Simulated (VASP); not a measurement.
# MnNi3 (Pm-3m) in VASP: notebook, part 2 of 2

VASP 6.6.1. Earlier steps stand in the parts before.

## 3. Single point, PBE

File INCAR:

```
PREC = Accurate
ENCUT = 520
EDIFF = 1E-6
ISMEAR = -1
SIGMA = 0.1
LREAL = False
LASPH = True
NELM = 80
ALGO = Normal
ISIF = 2
LWAVE = False
LCHARG = True
GGA = PE
LELF = True
LVHAR = True
NBANDS = 30
```

File KPOINTS:

```
Automatic mesh
0
Gamma
  5 5 5
```

File POSCAR:

```
MnNi3
1.0
    3.6269900000      0.0000000000      0.0000000000
    0.0000000000      3.6269900000      0.0000000000
    0.0000000000      0.0000000000      3.6269900000
Ni Mn
3 1
Direct
    0.0000000000      0.5000000000      0.5000000000
    0.5000000000      0.0000000000      0.5000000000
    0.5000000000      0.5000000000      0.0000000000
    0.0000000000      0.0000000000      0.0000000000
```

Potentials or basis: VASP PAW PBE potentials, release 64 (Ni, Mn_pv).

On the command line:

```sh
$ cat potpaw_PBE.64/Ni/POTCAR potpaw_PBE.64/Mn_pv/POTCAR > POTCAR
$ mpirun -np 1 vasp_std > vasp.out
```

Wall time 8.8 s (1 thread of Intel Xeon 6975P-C (Granite Rapids), shared host); peak memory 0.15 GiB.

It converged, with:

```
Free energy            : -24.7408 eV
Pressure               : -16.7 GPa
Band gap on the k mesh : none (metal or under the smearing width)
```

Levels at points of the mesh, in eV from the Fermi level:
```
           k point  band 19  band 20  band 21  band 22  band 23  band 24  band 25  band 26
(0.00, 0.00, 0.00)    -0.19     0.42     0.42     0.79     0.79     0.79     2.44     2.44
```

Caveat: so large a pressure means that the cell lies far from this level's equilibrium, or that cutoff or potentials fall short; the run has no spin polarisation. Spin polarisation is off, so any magnetic state and its effect on volume and gap are missing.

## 4. Single point, PBE+D4

File INCAR:

```
PREC     = Accurate       # precision mode
ENCUT    = 520            # plane-wave cutoff, eV
EDIFF    = 1E-6           # SCF threshold, eV
ISMEAR   = -1             # smearing method
SIGMA    = 0.1            # smearing width, eV
LREAL    = False          # projectors in reciprocal space
LASPH    = True           # aspherical terms in the spheres
NELM     = 100            # most SCF steps
ALGO     = Normal         # electronic algorithm
ISIF     = 2              # what is computed and relaxed
LWAVE    = False          # write WAVECAR
LCHARG   = False          # write CHGCAR
GGA      = PE             # functional
IVDW     = 13             # dispersion correction
NBANDS   = 30             # bands
```

KPOINTS is that of step 3.

POSCAR is that of step 3.

Potentials or basis: VASP PAW PBE potentials, release 64 (Ni, Mn_pv).

On the command line:

```sh
$ cat potpaw_PBE.64/Ni/POTCAR potpaw_PBE.64/Mn_pv/POTCAR > POTCAR
$ mpirun -np 1 vasp_std > vasp.out
```

OUTCAR:

```text
PREC = Accurate
   ENCUT = 520
   EDIFF = 1E-6
   ISMEAR = -1
   LREAL = False
   LASPH = True
   NELM = 100
   ISIF = 2
   GGA = PE
   IVDW = 13

 ion  position               nearest neighbor table
   1  0.000  0.500  0.500-   2 2.56   3 2.56   4 2.56   3 2.56   4 2.56   2 2.56   4 2.56   4 2.56
                             2 2.56   3 2.56   3 2.56   2 2.56
   2  0.500  0.000  0.500-   1 2.56   3 2.56   4 2.56   3 2.56   4 2.56   1 2.56   3 2.56   3 2.56
                             1 2.56   4 2.56   4 2.56   1 2.56
   3  0.500  0.500  0.000-   1 2.56   2 2.56   4 2.56   1 2.56   2 2.56   2 2.56   4 2.56   2 2.56
                             1 2.56   4 2.56   1 2.56   4 2.56
[... 522 lines left out ...]
  -------------------------------------------------------------------------------------
  Total      -6.44518    -6.44518    -6.44518     0.00000     0.00000    -0.00000
  in kB    -216.42454  -216.42454  -216.42454     0.00000     0.00000    -0.00000
  external pressure =     -216.42 kB  Pullay stress =        0.00 kB

 VOLUME and BASIS-vectors are now :
 -----------------------------------------------------------------------------
  energy-cutoff  :      520.00
  volume of cell :       47.71
      direct lattice vectors                 reciprocal lattice vectors
     3.626990000  0.000000000  0.000000000     0.275710713  0.000000000  0.000000000
     0.000000000  3.626990000  0.000000000     0.000000000  0.275710713  0.000000000
     0.000000000  0.000000000  3.626990000     0.000000000  0.000000000  0.275710713

 POSITION                                       TOTAL-FORCE (eV/Angst)
 -----------------------------------------------------------------------------------
      0.00000      1.81350      1.81350         0.000000      0.000000      0.000000
      1.81350      0.00000      1.81350         0.000000      0.000000      0.000000
      1.81350      1.81350      0.00000         0.000000      0.000000      0.000000
      0.00000      0.00000      0.00000         0.000000      0.000000      0.000000
 -----------------------------------------------------------------------------------
    total drift:                                0.000000      0.000000      0.000000

  FREE ENERGIE OF THE ION-ELECTRON SYSTEM (eV)
  ---------------------------------------------------
  free  energy   TOTEN  =       -26.3504107718 eV

  energy  without entropy=      -26.0089145476  energy(sigma->0) =      -26.17966266
```

OSZICAR:

```text
N       E                     dE             d eps       ncg     rms          rms(c)
DAV:   1     0.335093233246E+03    0.33509E+03   -0.20861E+04   608   0.198E+03
DAV:   2    -0.901091073767E+01   -0.34410E+03   -0.33129E+03   600   0.414E+02
DAV:   3    -0.294412125461E+02   -0.20430E+02   -0.19552E+02   642   0.129E+02
DAV:   4    -0.297708569659E+02   -0.32964E+00   -0.32942E+00   686   0.164E+01
DAV:   5    -0.297849047847E+02   -0.14048E-01   -0.14048E-01   820   0.288E+00    0.199E+01
DAV:   6    -0.280833594665E+02    0.17015E+01   -0.48090E+01   630   0.787E+01    0.274E+01
DAV:   7    -0.332012385772E+02   -0.51179E+01   -0.41644E+01   746   0.105E+02    0.346E+01
DAV:   8    -0.248969106974E+02    0.83043E+01   -0.18527E+01   710   0.462E+01    0.613E+00
DAV:   9    -0.247665670658E+02    0.13034E+00   -0.87294E-01   814   0.832E+00    0.216E+00
DAV:  10    -0.247471668381E+02    0.19400E-01   -0.71311E-02   638   0.336E+00    0.899E-01
DAV:  11    -0.247418079612E+02    0.53589E-02   -0.11111E-02   654   0.118E+00    0.539E-01
DAV:  12    -0.247408551660E+02    0.95280E-03   -0.28731E-03   750   0.669E-01    0.153E-01
DAV:  13    -0.247408503519E+02    0.48140E-05   -0.20333E-04   642   0.150E-01    0.811E-02
DAV:  14    -0.247408332180E+02    0.17134E-04   -0.50276E-05   896   0.867E-02    0.114E-02
DAV:  15    -0.247408341591E+02   -0.94106E-06   -0.51708E-06   640   0.249E-02
   1 F= -.26350411E+02 E0= -.26179663E+02  d E =-.341496E+00
```

It took 8.9 s on 1 thread of Intel Xeon 6975P-C (Granite Rapids), shared host; peak memory 0.15 GiB.

What came out:

* Free energy: -26.3504 eV
* Pressure: -21.6 GPa
* Band gap on the k mesh: none (metal or under the smearing width)
* Dispersion energy per atom: -0.402 eV

Caveat: so large a pressure means that the cell lies far from this level's equilibrium, or that cutoff or potentials fall short; the run has no spin polarisation; pairwise dispersion overbinds metals, which lowers pressure and volume. Spin polarisation is off, so any magnetic state and its effect on volume and gap are missing.

## 5. Single point, PBE

File INCAR:

```
SYSTEM = MnNi3
PREC = Accurate
ENCUT = 520
EDIFF = 1E-7
ISMEAR = -1
SIGMA = 0.1
LREAL = .FALSE.
LASPH = .TRUE.
NELM = 60
ALGO = Fast
ISIF = 2
LWAVE = .FALSE.
LCHARG = .FALSE.
GGA = PE
NBANDS = 30
```

File KPOINTS:

```
Automatic mesh
0
Gamma
  5 5 5
  0.5 0.5 0.5
```

POSCAR is that of step 4.

On the command line:

```sh
$ cat potpaw_PBE.64/Ni/POTCAR potpaw_PBE.64/Mn_pv/POTCAR > POTCAR
$ mpirun -np 1 vasp_std > vasp.out
```

It took 10 s on 1 thread of Intel Xeon 6975P-C (Granite Rapids), shared host; peak memory 0.15 GiB.

Results (log left out):

- Free energy: -24.7170 eV
- Pressure: -16.6 GPa
- Band gap on the k mesh: none (metal or under the smearing width)

Levels at points of the mesh, in eV from the Fermi level:
| k point | band 20 | band 21 | band 22 | band 23 | band 24 | band 25 |
| --- | --- | --- | --- | --- | --- | --- |
| (0.50, 0.50, 0.50) | -0.11 | -0.11 | -0.11 | 0.35 | 0.35 | 0.35 |

Caveat: so large a pressure means that the cell lies far from this level's equilibrium, or that cutoff or potentials fall short; the run has no spin polarisation. Spin polarisation is off, so any magnetic state and its effect on volume and gap are missing.

## 6. Overview

| level | k mesh | gap on the mesh (eV) | pressure (GPa) |
| --- | --- | --- | --- |
| PBE | 5 × 5 × 5 | none | -16.7 |
| PBE+D4 | 5 × 5 × 5 | none | -21.6 |
| PBE | 5 × 5 × 5, shifted | none | -16.6 |

Alike in all rows: task single point; potentials or basis VASP PAW PBE potentials, release 64 (Ni, Mn_pv); no spin polarisation; cell as given; cutoff (eV) 520; smearing fermi-dirac 0.1 eV.

Every run on the cell as given and a fine mesh finds a metal. The pressure there spans -21.6 GPa (PBE+D4) to -16.6 GPa (PBE); a positive pressure means that this level wants a larger cell, a negative one a smaller.

Caveats: so large a pressure means that the cell lies far from this level's equilibrium, or that cutoff or potentials fall short; the run has no spin polarisation; pairwise dispersion overbinds metals, which lowers pressure and volume (some runs).

Absolute energies hang on the potentials; compare differences alone.
